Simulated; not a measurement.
# Cr2C (P-3m1): notebook, part 2 of 2

Earlier steps stand in the parts before.

## 3. Relaxation of cell and atoms, PBEsol, collinear spin, ferromagnetic start, target pressure 2 GPa, at which the enthalpy is minimised

File input.yaml:

```yaml
crystal:
  lattice:
    - [2.815536182, 0.0, 0.0]
    - [-1.407768091, 2.4383258589, 0.0]
    - [0.0, 0.0, 4.23091597]
  atoms:
    - { symbol: Cr, position: [0.3333333333, 0.6666666667, 0.7532927], spin: 3.0 }
    - { symbol: Cr, position: [0.6666666667, 0.3333333333, 0.2467073], spin: 3.0 }
    - { symbol: C, position: [0.0, 0.0, 0.5] }
hamiltonian:
  xc: pbesol
  pseudopotentials: { kind: paw }
magnetization:
  spin_polarized: true
kpoints:
  mp_grid: { grid: [11, 11, 6] }
scf:
  occupations: { method: fermi_dirac, width: 0.05 }
output:
  forces: true
  stress: true
  eigenvalues: true
relax:
  f_tol: 0.01
  max_steps: 40
  cell: { stress_tol: 0.05, p_target: 2.0 }
```

Potentials or basis: built-in PAW.

Started as:

```sh
> dft run input.yaml --threads 2 --pin off --max-ram 5632MiB --backend cpu --events-out ev --progress --plain --runs-dir out
```

Output:

```text
Warning: RAYON_NUM_THREADS=2 ignored (pool sized by the plan → 2); use --threads N
[... 7 set-up lines as earlier in the session ...]
Crystal: 3 atoms, lattice volume = 29.046 Å³
Basis set: ecut = 420 eV, 579 PW (Γ), exchange–correlation on 40×40×60 points (8 copies of the dense FFT grid, shifted against one another)
Bands: 23, of which v1, the nominal top of the filled ones, is band 16 counted from 1 (15 counted from 0)
[... 2 set-up lines as earlier in the session ...]
Magnetic group: BNS 164.85 (UNI 1315), of the structure as read, at distance tolerance 3.1e-5 Å
k-points: 84 of 726
[... 8 set-up lines as earlier in the session ...]
Starting moments: Σ|m| = 6 μB on 2 of 3 sites
[... 2 set-up lines as earlier in the session ...]
SCF iter   1: F=—  HF=-6948.293011 eV  |F-HF|=—  |Δ(HF+E_count)|=         —  Δρ=1.83e-1 (↑1.83e-1 ↓8.79e-2)  dr2=1.71e1  dr2_m=1.90e0  M=3.259 μB ∫|m|=3.549 μB  β_m=0.30  ethr=3.10e-3  ⟨swp⟩=3.7  Hψ=13623  notcnv=0
Mixer restart at iter 1: flushing history
preconditioner: auto → none  [metal: Δε(μ)=0.006 eV  Ē_g=8.847 eV  σ=0.050 eV  W_gap=0.03  n_scr=8 (ndim 8)  ℏωp=27.6 eV  f_vac=0.000  D(μ)=4.02/eV (n_scr^D=54)  sad-step TF]
SCF iter   2: F=—  HF=-6944.925315 eV  |F-HF|=—  |Δ(HF+E_count)|=    3.37e0  Δρ=1.02e-1 (↑1.02e-1 ↓5.42e-2)  dr2=4.70e0  dr2_m=8.77e-1  M=3.112 μB ∫|m|=3.446 μB  β_m=0.46  ethr=3.10e-3  ⟨swp⟩=2.5  Hψ=8717  notcnv=0  defer=157
SCF iter   3: F=—  HF=-6944.178917 eV  |F-HF|=—  |Δ(HF+E_count)|=   7.46e-1  Δρ=4.13e-2 (↑3.94e-2 ↓4.13e-2)  dr2=1.43e-1  dr2_m=3.84e-1  M=2.401 μB ∫|m|=2.810 μB  β_m=0.73  ethr=3.10e-3  ⟨swp⟩=2.2  Hψ=7581  notcnv=0  defer=169
SCF iter   4: F=—  HF=-6946.268305 eV  |F-HF|=—  |Δ(HF+E_count)|=         —  Δρ=1.28e-1 (↑1.28e-1 ↓1.10e-1)  dr2=1.64e-1  dr2_m=3.76e0  M=0.127 μB ∫|m|=0.296 μB  β_m=1.00  ethr=4.48e-4  ⟨swp⟩=2.6  Hψ=7967  notcnv=0  defer=143
Mixer restart at iter 4: flushing history
[... 111 lines left out ...]
SCF iter   3: F=—  HF=-6945.435424 eV  |F-HF|=—  |Δ(HF+E_count)|=  6.91e-11  Δρ=3.26e-7 (↑2.78e-7 ↓3.26e-7)  dr2=4.99e-11  dr2_m=5.64e-13  M=0.000 μB ∫|m|=0.000 μB  β_m=0.48  ethr=1.00e-12  ⟨swp⟩=2.0  Hψ=5067  notcnv=0
SCF iter   4: F=—  HF=-6945.435424 eV  |F-HF|=—  |Δ(HF+E_count)|=  2.46e-10  Δρ=1.47e-7 (↑1.10e-7 ↓1.47e-7)  dr2=1.61e-11  dr2_m=1.61e-13  M=0.000 μB ∫|m|=0.000 μB  β_m=0.55  ethr=1.00e-12  ⟨swp⟩=1.1  Hψ=3908  notcnv=0
SCF iter   5: F=—  HF=-6945.435424 eV  |F-HF|=—  |Δ(HF+E_count)|=  7.73e-11  Δρ=4.75e-8 (↑3.40e-8 ↓4.75e-8)  dr2=2.50e-12  dr2_m=2.18e-14  M=0.000 μB ∫|m|=0.000 μB  β_m=0.77  ethr=1.00e-12  ⟨swp⟩=1.0  Hψ=3864  notcnv=0
SCF iter   6: F=-6945.435424 eV  HF=-6945.435424 eV  |F-HF|=8.19e-12  |Δ(HF+E_count)|=  1.46e-11  Δρ=7.77e-8 (↑7.57e-8 ↓7.77e-8)  dr2=6.87e-12  dr2_m=2.82e-16  M=0.000 μB ∫|m|=0.000 μB  ethr=1.00e-12  ⟨swp⟩=3.0  Hψ=12499  notcnv=0
the starting moments were not kept: the SCF closed with an absolute magnetisation of 2.9e-8 μB, where they sum to 6 μB in size (2 sites). That is at most 0.1 of that sum. Measured as dr2_m measures the in/out step, that magnetisation stands 3.5e-16 eV from none, at or under the dr2_threshold of 3.0e-11 eV: it is no larger than a step whose dr2_m would equal this threshold.
SCF 8 converged in 6 iterations: F = -6945.435424 eV  dr2 = 6.87e-12
relax step   8: F+E_penalty+E_count = -6945.43542372 eV  Δ(F+E_penalty+E_count) = +2.052e-5 eV  max|allowed force component| = 3.406e-6 eV/Å  Δτ_max = 0.0000 Å  P = +1.999 GPa  Ω = 28.356 Å³  stress off target by 1.33e-3 GPa  SCF on the basis re-selected at this cell (its energy is not comparable with the rows above)  (6 SCF iters)
basis re-selected at this cell: Δ(F+E_penalty+E_count) = +2.052e-5 eV, ΔP = -0.000 GPa vs the last step (what re-selecting the basis moved, of the pressure what is left beyond the Pulay correction that the steps carried, after the strain that the cell walked since its last selection, with what the two solves' SCF thresholds leave and, on support functions, any second-order correction that the steps lacked; it is no measure of the basis error at this ecutwfc). This SCF's stress stands 1.33e-3 GPa from its target on what of the cell is left free (relax.cell.stress_tol is 5.00e-2 GPa) and its largest allowed force component is 3.41e-6 eV/Å (relax.f_tol is 1.00e-2 eV/Å): within both
SCF converged after 6 iterations
Magnetization: 0.0000 μB (16.0000 up, 16.0000 down)
Absolute magnetization: 0.0000 μB (∫|ρ↑−ρ↓|, with the PAW one-centre terms)
Spin contamination: 0.0000 ħ² per cell (⟨S²⟩ above its minimum at these occupations)
Per-site moments (μB) at R_I (Å): [(1.0006431295223989e-8, 0.7969418550395225), (1.000643145664291e-8, 0.7969418550395225), (-5.160884718075988e-9, 0.7969418550395225)]
Free energy (F): -6945.435424 eV
Harris-Foulkes:  -6945.435424 eV  (|F-HF|=8.19e-12)
Internal energy: -6945.419528 eV  (E = F + TS)
E sigma→0 (E₀):  -6945.427476 eV
Entropy (-TS):   -0.015896 eV (-5.299 meV/atom)
Fermi energy:    18.538371 eV
--- Per-component energies (eV) ---
  E_band       = -283.776754
  E_kinetic    = 780.071870
  E_local      = -2557.551871  (includes V_loc(G=0)·N_el)
  E_nonlocal   = 186.606590
  E_hartree    = 1104.373304
  E_xc         = -328.156615
  E_vxc        = -418.799693  (∫ρ·V_xc dr)
  E_paw        = -2428.624014  (= ΣΔE_a)
  E_vpaw       = -482.850766  (= ΣTr[D̂ρ^β])
  E_aug_tail   = 0.000642  (compensation charges beyond the density's cutoff)
  E_ewald      = -3702.480532
  E_core_change = 0.341100  (= ΣΔE_core)
  E_smearing   = -0.015896  (= −TS)
  E_closure    = 0.000000  (closes the sum)
  Σ components = -6945.435424   (vs F -6945.435424, Δ=0.00e0)
--- Forces (eV/Å), atoms counted from 1 ---
  atom   1  Cr     0.00000000     0.00000000     0.00000341
  atom   2  Cr    -0.00000000    -0.00000000    -0.00000341
  atom   3  C      0.00000000     0.00000000     0.00000000
  max |Σ_I F_I| component: 7.40e-17 eV/Å
--- Stress (GPa, compression-positive) ---
        1.998667      -0.000000       0.000000
       -0.000000       1.998667       0.000000
        0.000000       0.000000       1.998694
  P = ⅓ Tr σ = 1.9987 GPa (19.987 kbar)
--- Band table (eV; the first three rows and the last of 168) ---
  k-point 0 ↑: bands = ["-53.2910", "-53.1651", "-25.0440", "-24.6093", "-24.6093", "-24.5128", "-24.5128", "-24.4060", "4.7211", "11.6820", "14.4955", "14.4955", "16.0757", "17.6238", "17.6238", "17.6707", "17.7447", "17.7447", "18.9350", "18.9350", "21.0827", "24.8025", "24.8025"]
  k-point 1 ↑: bands = ["-53.2826", "-53.1736", "-25.0028", "-24.6029", "-24.6029", "-24.5192", "-24.5192", "-24.4501", "4.8275", "11.4486", "14.4174", "14.4174", "16.1085", "17.4540", "17.4540", "17.5227", "17.9465", "17.9465", "19.1350", "19.1350", "21.5799", "24.5855", "24.5855"]
  k-point 2 ↑: bands = ["-53.2597", "-53.1968", "-24.8894", "-24.5857", "-24.5857", "-24.5692", "-24.5364", "-24.5364", "5.0588", "10.9677", "14.2814", "14.2814", "16.2883", "17.1414", "17.1414", "17.1966", "18.5113", "18.5113", "19.3455", "19.3455", "22.5358", "24.1390", "24.1390"]
  k-point 83 ↓: bands = ["-53.1772", "-53.1771", "-24.9393", "-24.9379", "-24.7941", "-24.7800", "-24.5172", "-24.5169", "7.2362", "12.1328", "12.6975", "13.6330", "16.5211", "16.5708", "16.7720", "18.1240", "18.9784", "19.2075", "20.5725", "20.8767", "22.3037", "22.5781", "25.1773"]
--- Relaxed structure (6 steps of the walk, 6 accepted, 2 SCFs on fresh bases) ---
  F+E_penalty+E_count = -6945.43542372 eV   max|allowed force component| = 3.406e-6 eV/Å   (the final SCF, on the basis selected at the relaxed cell)
  cell:  # Å, volume = 28.3563 Å³
    - [2.7900968898577987, -1.8825502425252834e-33, -5.378261049381922e-18]
    - [-1.3950484449288993, 2.416294785636807, 2.68913052469096e-18]
    - [-8.081931502095236e-18, 3.843334058430224e-33, 4.206100871748606]
  atoms:
    - { symbol: Cr, position: [0.33333333333333326, 0.6666666666666665, 0.7535875859123488] }
    - { symbol: Cr, position: [0.6666666666666666, 0.33333333333333326, 0.24641241408765113] }
    - { symbol: C, position: [-1.925929944387236e-34, -7.130657902052794e-35, 0.5] }
```

Wall time 18 s (2 threads of Intel Xeon 6975P-C (Granite Rapids), shared host); peak memory 0.45 GiB.

Results:

```
Free energy                                            : -6945.4354 eV
Relaxed volume                                         : 9.45 Å³/atom
Relaxed cell                                           : a = 2.790 Å, b = 2.790 Å, c = 4.206 Å, α = 90.00°, β = 90.00°, γ = 120.00°
Space group after relaxing (to 0.05 Å)                 : P-3m1 (No. 164)
Energy change on relaxing (the enthalpy is what falls) : -2.4 meV/atom
Ionic steps                                            : 8
Pressure after relaxing                                : 2.0 GPa
Band gap on the k mesh                                 : none (metal or under the smearing width)
Net moment                                             : 0.00 μB per cell
Absolute moment                                        : 0.00 μB per cell
```

Step by step:
```tsv
step	energy change (eV)	largest force (eV/Å)	volume (Å³)
1	0.0000	0.2141	29.05
2	-0.0082	0.1731	28.52
3	-0.0082	0.0258	28.35
4	-0.0083	0.0106	28.36
5	-0.0084	0.0003	28.36
6	-0.0073	0.0005	28.36
7	-0.0073	0.0000	28.36
8	-0.0072	0.0000	28.36
```

Final structure:
```
CELL_PARAMETERS angstrom
2.79010 0.00000 0.00000
-1.39505 2.41629 0.00000
0.00000 0.00000 4.20610
ATOMIC_POSITIONS crystal
Cr 0.33333 0.66667 0.75359
Cr 0.66667 0.33333 0.24641
C 0.00000 0.00000 0.50000
```

Caveat: the starting moments collapsed, and a magnetic state may lie lower; the plane-wave basis is chosen anew once the cell has moved, so the energies of steps on either side of that aren't comparable; the PAW data sets come from PBE, with cores solved anew for the run's functional, which leaves a small shift of forces and pressure; the starting moments weren't kept.

## 4. Relaxation of cell and atoms, PBEsol, collinear spin, ferromagnetic start, target pressure 5 GPa, at which the enthalpy is minimised

Edit input.yaml of step 3 so:

```diff
@@ -25,2 +25,2 @@
   max_steps: 40
-  cell: { stress_tol: 0.05, p_target: 2.0 }
+  cell: { stress_tol: 0.05, p_target: 5.0 }
```

Started as:

```sh
> dft run input.yaml --threads 2 --pin off --max-ram 5632MiB --backend cpu --events-out ev --progress --plain --runs-dir out
```

Run time: 17 s. Hardware: 2 threads of Intel Xeon 6975P-C (Granite Rapids), shared host; peak memory 0.45 GiB.

Results (log left out):

| Item | Value |
| --- | --- |
| Free energy | -6945.4290 eV |
| Relaxed volume | 9.35 Å³/atom |
| Relaxed cell | a = 2.780 Å, b = 2.780 Å, c = 4.193 Å, α = 90.00°, β = 90.00°, γ = 120.00° |
| Space group after relaxing (to 0.05 Å) | P-3m1 (No. 164) |
| Energy change on relaxing (the enthalpy is what falls) | -0.3 meV/atom |
| Ionic steps | 8 |
| Pressure after relaxing | 5.0 GPa |
| Band gap on the k mesh | none (metal or under the smearing width) |
| Net moment | 0.00 μB per cell |
| Absolute moment | 0.00 μB per cell |

Step by step:
| step | energy change (eV) | largest force (eV/Å) | volume (Å³) |
| --- | --- | --- | --- |
| 1 | 0.0000 | 0.2141 | 29.05 |
| 2 | -0.0049 | 0.2279 | 28.25 |
| 3 | -0.0021 | 0.0322 | 28.06 |
| 4 | -0.0024 | 0.0143 | 28.06 |
| 5 | -0.0026 | 0.0005 | 28.07 |
| 6 | -0.0010 | 0.0008 | 28.07 |
| 7 | -0.0008 | 0.0001 | 28.06 |
| 8 | -0.0008 | 0.0000 | 28.06 |

Final structure:
```xyz
3
Lattice="2.7801 0.0000 0.0000 -1.3900 2.4076 0.0000 0.0000 0.0000 4.1925" Properties=species:S:1:pos:R:3 pbc="T T T"
Cr    0.0000    1.6051    3.1630
Cr    1.3900    0.8025    1.0295
C     0.0000    0.0000    2.0963
```

Levels at points of the mesh, in eV from the Fermi level:
Spin up:
```tsv
k point	band 13	band 14	band 15	band 16	band 17	band 18	band 19	band 20
(0.00, 0.00, 0.00)	-2.47	-0.94	-0.94	-0.88	-0.79	-0.79	0.39	0.39
(0.00, 0.00, -0.50)	-2.09	-1.60	-1.55	-1.55	0.39	0.39	0.77	0.77
```
Spin down:
| k point | band 14 | band 15 | band 16 | band 17 | band 18 | band 19 |
| --- | --- | --- | --- | --- | --- | --- |
| (0.00, 0.00, 0.00) | -0.94 | -0.94 | -0.88 | -0.79 | -0.79 | 0.39 |
| (0.00, 0.00, -0.50) | -1.60 | -1.55 | -1.55 | 0.39 | 0.39 | 0.77 |

Caveat: the starting moments collapsed, and a magnetic state may lie lower; the plane-wave basis is chosen anew once the cell has moved, so the energies of steps on either side of that aren't comparable; the pressure holds a Pulay correction of +0.3 GPa for the finite cutoff; the PAW data sets come from PBE, with cores solved anew for the run's functional, which leaves a small shift of forces and pressure; the starting moments weren't kept.

## 5. Relaxation of cell and atoms, PBEsol, collinear spin, ferromagnetic start, target pressure 10 GPa, at which the enthalpy is minimised

Edit input.yaml of step 4 so:

```diff
@@ -25,2 +25,2 @@
   max_steps: 40
-  cell: { stress_tol: 0.05, p_target: 5.0 }
+  cell: { stress_tol: 0.05, p_target: 10.0 }
```

Started as:

```sh
> dft run input.yaml --threads 2 --pin off --max-ram 5632MiB --backend cpu --events-out ev --progress --plain --runs-dir out
```

It took 17 s on 2 threads of Intel Xeon 6975P-C (Granite Rapids), shared host; peak memory 0.45 GiB.

Results (log left out):

| Quantity | Value |
| --- | --- |
| Free energy | -6945.4078 eV |
| Relaxed volume | 9.20 Å³/atom |
| Relaxed cell | a = 2.764 Å, b = 2.764 Å, c = 4.171 Å, α = 90.00°, β = 90.00°, γ = 120.00° |
| Space group after relaxing (to 0.05 Å) | P-3m1 (No. 164) |
| Energy change on relaxing (the enthalpy is what falls) | +6.8 meV/atom |
| Ionic steps | 8 |
| Pressure after relaxing | 10.0 GPa |
| Band gap on the k mesh | none (metal or under the smearing width) |
| Net moment | 0.00 μB per cell |
| Absolute moment | 0.00 μB per cell |

Step by step:
| step | energy change (eV) | largest force (eV/Å) | volume (Å³) |
| --- | --- | --- | --- |
| 1 | 0.0000 | 0.2141 | 29.05 |
| 2 | 0.0113 | 0.3332 | 27.81 |
| 3 | 0.0186 | 0.0422 | 27.61 |
| 4 | 0.0179 | 0.0197 | 27.61 |
| 5 | 0.0177 | 0.0004 | 27.62 |
| 6 | 0.0198 | 0.0007 | 27.62 |
| 7 | 0.0204 | 0.0001 | 27.61 |
| 8 | 0.0204 | 0.0002 | 27.61 |

Final structure:
```
Cr C
1.0
     2.76436    0.00000    0.00000
    -1.38218    2.39400    0.00000
     0.00000    0.00000    4.17146
Cr C
2 1
Direct
  0.33333 0.66667 0.75572
  0.66667 0.33333 0.24428
  0.00000 0.00000 0.50000
```

Levels at points of the mesh, in eV from the Fermi level:
Spin up:
```tsv
k point	band 12	band 13	band 14	band 15	band 16	band 17	band 18	band 19	band 20	band 21
(0.00, 0.00, 0.00)	-4.09	-2.49	-0.98	-0.98	-0.90	-0.79	-0.79	0.37	0.37	2.55
(0.00, 0.00, -0.50)	-4.39	-2.19	-1.59	-1.58	-1.58	0.42	0.42	0.77	0.77	4.52
```
Spin down:
```csv
k point,band 14,band 15,band 16,band 17,band 18,band 19
"(0.00, 0.00, 0.00)",-0.98,-0.98,-0.90,-0.79,-0.79,0.37
"(0.00, 0.00, -0.50)",-1.59,-1.58,-1.58,0.42,0.42,0.77
```

Caveat: the starting moments collapsed, and a magnetic state may lie lower; the plane-wave basis is chosen anew once the cell has moved, so the energies of steps on either side of that aren't comparable; the pressure holds a Pulay correction of +0.3 GPa for the finite cutoff; the PAW data sets come from PBE, with cores solved anew for the run's functional, which leaves a small shift of forces and pressure; the starting moments weren't kept.

## 6. Relaxation of cell and atoms, PBEsol, collinear spin, ferromagnetic start, target pressure 20 GPa, at which the enthalpy is minimised

Edit input.yaml of step 5 so:

```diff
@@ -25,2 +25,2 @@
   max_steps: 40
-  cell: { stress_tol: 0.05, p_target: 10.0 }
+  cell: { stress_tol: 0.05, p_target: 20.0 }
```

Potentials or basis: built-in PAW.

Started as:

```sh
> dft run input.yaml --threads 2 --pin off --max-ram 5632MiB --backend cpu --events-out ev --progress --plain --runs-dir out
```

Wall time 19 s (2 threads of Intel Xeon 6975P-C (Granite Rapids), shared host); peak memory 0.43 GiB.

Results (log left out):

| Property | Result |
| --- | --- |
| Free energy | -6945.3332 eV |
| Relaxed volume | 8.93 Å³/atom |
| Relaxed cell | a = 2.736 Å, b = 2.736 Å, c = 4.134 Å, α = 90.00°, β = 90.00°, γ = 120.00° |
| Space group after relaxing (to 0.05 Å) | P-3m1 (No. 164) |
| Energy change on relaxing (the enthalpy is what falls) | +31.7 meV/atom |
| Ionic steps | 9 |
| Pressure after relaxing | 20.0 GPa |
| Band gap on the k mesh | none (metal or under the smearing width) |
| Net moment | 0.00 μB per cell |
| Absolute moment | 0.00 μB per cell |

Step by step:
| step | energy change (eV) | largest force (eV/Å) | volume (Å³) |
| --- | --- | --- | --- |
| 1 | 0.0000 | 0.2141 | 29.05 |
| 2 | 0.0879 | 0.6001 | 26.95 |
| 3 | 0.0905 | 0.0528 | 26.82 |
| 4 | 0.0904 | 0.0294 | 26.82 |
| 5 | 0.0912 | 0.0061 | 26.81 |
| 6 | 0.0906 | 0.0004 | 26.81 |
| 7 | 0.0935 | 0.0000 | 26.81 |
| 8 | 0.0949 | 0.0013 | 26.80 |
| 9 | 0.0950 | 0.0014 | 26.80 |

Final structure:
```
Cr C
1.0
     2.73605    0.00000    0.00000
    -1.36802    2.36949    0.00000
     0.00000    0.00000    4.13440
Cr C
2 1
Direct
  0.33333 0.66667 0.75790
  0.66667 0.33333 0.24210
  0.00000 0.00000 0.50000
```

Levels at points of the mesh, in eV from the Fermi level:
Spin up:
| k point | band 13 | band 14 | band 15 | band 16 | band 17 | band 18 | band 19 | band 20 |
| --- | --- | --- | --- | --- | --- | --- | --- | --- |
| (0.00, 0.00, 0.00) | -2.52 | -1.05 | -1.05 | -0.92 | -0.79 | -0.79 | 0.35 | 0.35 |
| (0.00, 0.00, -0.50) | -2.37 | -1.65 | -1.65 | -1.57 | 0.46 | 0.46 | 0.79 | 0.79 |
Spin down:
```tsv
k point	band 13	band 14	band 15	band 16	band 17	band 18	band 19	band 20
(0.00, 0.00, 0.00)	-2.52	-1.05	-1.05	-0.92	-0.79	-0.79	0.35	0.35
(0.00, 0.00, -0.50)	-2.37	-1.65	-1.65	-1.57	0.46	0.46	0.79	0.79
```

Caveat: the starting moments collapsed, and a magnetic state may lie lower; the plane-wave basis is chosen anew once the cell has moved, so the energies of steps on either side of that aren't comparable; the pressure holds a Pulay correction of +0.3 GPa for the finite cutoff; the PAW data sets come from PBE, with cores solved anew for the run's functional, which leaves a small shift of forces and pressure; the starting moments weren't kept.

## 7. Relaxation of cell and atoms, PBEsol, collinear spin, ferromagnetic start, target pressure 30 GPa, at which the enthalpy is minimised

Edit input.yaml of step 6 so:

```diff
@@ -25,2 +25,2 @@
   max_steps: 40
-  cell: { stress_tol: 0.05, p_target: 20.0 }
+  cell: { stress_tol: 0.05, p_target: 30.0 }
```

Started as:

```sh
> dft run input.yaml --threads 2 --pin off --max-ram 5632MiB --backend cpu --events-out ev --progress --plain --runs-dir out
```

Run time: 19 s. Hardware: 2 threads of Intel Xeon 6975P-C (Granite Rapids), shared host; peak memory 0.45 GiB.

It converged, with:

| Property | Result |
| --- | --- |
| Free energy | -6945.2257 eV |
| Relaxed volume | 8.70 Å³/atom |
| Relaxed cell | a = 2.711 Å, b = 2.711 Å, c = 4.102 Å, α = 90.00°, β = 90.00°, γ = 120.00° |
| Space group after relaxing (to 0.05 Å) | P-3m1 (No. 164) |
| Energy change on relaxing (the enthalpy is what falls) | +67.5 meV/atom |
| Ionic steps | 9 |
| Pressure after relaxing | 30.0 GPa |
| Band gap on the k mesh | none (metal or under the smearing width) |
| Net moment | 0.00 μB per cell |
| Absolute moment | 0.00 μB per cell |

Step by step:
| step | energy change (eV) | largest force (eV/Å) | volume (Å³) |
| --- | --- | --- | --- |
| 1 | 0.0000 | 0.2141 | 29.05 |
| 2 | 0.2303 | 0.9507 | 26.10 |
| 3 | 0.1886 | 0.0449 | 26.17 |
| 4 | 0.1965 | 0.0372 | 26.12 |
| 5 | 0.1981 | 0.0052 | 26.11 |
| 6 | 0.1969 | 0.0004 | 26.12 |
| 7 | 0.2005 | 0.0001 | 26.12 |
| 8 | 0.2025 | 0.0000 | 26.11 |
| 9 | 0.2025 | 0.0001 | 26.11 |

Final structure:
```
Cr C
1.0
     2.71095    0.00000    0.00000
    -1.35548    2.34775    0.00000
     0.00000    0.00000    4.10249
Cr C
2 1
Direct
  0.33333 0.66667 0.75967
  0.66667 0.33333 0.24033
  0.00000 0.00000 0.50000
```

Levels at points of the mesh, in eV from the Fermi level:
Spin up:
```
            k point  band 13  band 14  band 15  band 16  band 17  band 18  band 19  band 20
 (0.00, 0.00, 0.00)    -2.55    -1.12    -1.12    -0.94    -0.78    -0.78     0.33     0.33
(0.00, 0.00, -0.50)    -2.52    -1.71    -1.71    -1.55     0.50     0.50     0.81     0.81
```
Spin down:
```tsv
k point	band 12	band 13	band 14	band 15	band 16	band 17	band 18	band 19	band 20	band 21
(0.00, 0.00, 0.00)	-4.21	-2.55	-1.12	-1.12	-0.94	-0.78	-0.78	0.33	0.33	2.55
(0.00, 0.00, -0.50)	-4.56	-2.52	-1.71	-1.71	-1.55	0.50	0.50	0.81	0.81	4.62
```

Caveat: the starting moments collapsed, and a magnetic state may lie lower; the plane-wave basis is chosen anew once the cell has moved, so the energies of steps on either side of that aren't comparable; the pressure holds a Pulay correction of +0.3 GPa for the finite cutoff; the PAW data sets come from PBE, with cores solved anew for the run's functional, which leaves a small shift of forces and pressure; the starting moments weren't kept.
